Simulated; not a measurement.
# SrC2: the effect of functional

The system is SrC2.

```
CELL_PARAMETERS angstrom
-2.07077 2.07077 3.40540
2.07077 -2.07077 3.40540
2.07077 2.07077 -3.40540
ATOMIC_POSITIONS crystal
Sr 0.00000 0.00000 0.00000
C 0.58800 0.58800 0.00000
C 0.41200 0.41200 0.00000
```

The cell isn't the ideal one: volume scaled by 1.02.

Alike in all runs:

| Item | Value |
| --- | --- |
| Program | unnamed code |
| Task | single point |
| Potentials or basis | built-in PAW |
| k mesh | 9 × 9 × 9 |
| Occupations | fermi-dirac, width 0.05 eV |
| Spin | no spin polarisation |

```csv
functional,cutoff,gap on the mesh (eV),pressure (GPa),largest force (eV/Å)
LDA,420 eV (not typed: the program's choice for these potentials),1.84,0.8,5.22
PBEsol,420 eV (not typed: the program's choice for these potentials),1.88,3.2,5.82
r2SCAN,500 eV (not typed: the program's choice for these potentials),?,?,?
```

Task: What does the run with functional r2SCAN give?

Result: gap on the mesh 2.33 eV; pressure 4.1 GPa; largest force 5.15 eV/Å.

Caveats: odd divisions of the mesh miss points on the zone boundary, where band edges often lie, so the gap on the mesh can be too wide; the PAW data sets come from PBE, with cores solved anew for the run's functional, which leaves a small shift of forces and pressure; forces of over 1 eV/Å show positions far from the minimum, so gaps and moduli don't describe the material at rest.

A k mesh can miss the band edges.

Wall time of the runs with 3 atoms in the input: LDA single point, 1.7 s; PBEsol single point, 1.8 s; r2SCAN single point, 5.6 s. They ran on 2 threads of Arm Neoverse V1. Launch command: `dft run input.yaml --threads 2 --pin off --max-ram 5632MiB --backend cpu --events-out ev --progress --plain --runs-dir out`. This isn't a like-for-like benchmark. The hosts were shared, and the program was a development build.
